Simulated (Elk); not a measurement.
## Core levels of ErB₂

```
Er B
1.0
     3.26090    0.00000    0.00000
    -1.63045    2.82402    0.00000
     0.00000    0.00000    3.77900
Er B
1 2
Cartesian
  0.0000 0.0000 0.0000
  0.0000 1.8827 1.8895
  1.6304 0.9413 1.8895
```

Atom numbers follow the list: Er1, B2, B3.

The conventional cell has a = 3.261 Å, b = 3.261 Å, c = 3.779 Å, α = 90.00°, β = 90.00°, γ = 120.00°. Around Er (atom 1) lie 12 B at 2.67 Å. B (atom 2) is surrounded by 3 B at 1.88 Å.

The cell comes from COD entry 1510664, which wasn't checked; take it as a given geometry.

Semilocal functionals without a Hubbard term describe localised f shells poorly; where the shell is localised, the real material differs.

Runs of this kind can end on a higher state of the open shell or of the magnetic order, so this needn't be the ground state of the method.

Computed with DFT, PBE, all-electron APW+lo, Dirac cores, scalar-relativistic bands in Elk 11.2.3 with local patches.

Sampling and basis: a Γ-centred 12×12×9 k mesh, Fermi–Dirac smearing of 0.0272 eV, R·Kmax = 8 on the mean sphere radius, lmax = 10, spin-polarised from start moments Er1 up, ending with a cell moment of 2.72 μB; no run of a second program bears this one out, and levels, gaps and moments can depend on Elk's basis and start.

Levels are Kohn–Sham eigenvalues in eV below the Fermi level. Cores are solved by the Dirac equation on point nuclei, without Breit or QED terms; the bands are scalar-relativistic. These are initial-state values: measured binding energies are usually larger (except deep s levels of the heaviest atoms), while splittings and shifts carry over better.

Er1 (sphere radius 2.52 bohr, 65.92 e inside): 1s 57308.0, 2s 9621.2, 2p1/2 9163.0, 2p3/2 8246.1, 3s 2155.5, 3p1/2 1954.69, 3p3/2 1762.11, 3d3/2 1418.98, 3d5/2 1376.90, 4s 424.55, 4p1/2 344.27, 4p3/2 300.83, 4d3/2 168.76, 4d5/2 160.84
B2 (sphere radius 1.62 bohr, 3.52 e inside): 1s 172.42

Question: What are the spin–orbit splittings of the core shells of Er1?

Answer: 2p 916.9 eV, 3p 192.6 eV, 3d 42.1 eV, 4p 43.4 eV, 4d 7.9 eV.

Timing: the Elk run behind this (3 atoms in its input) needed 15 min (wall time) on one thread (processor not recorded).
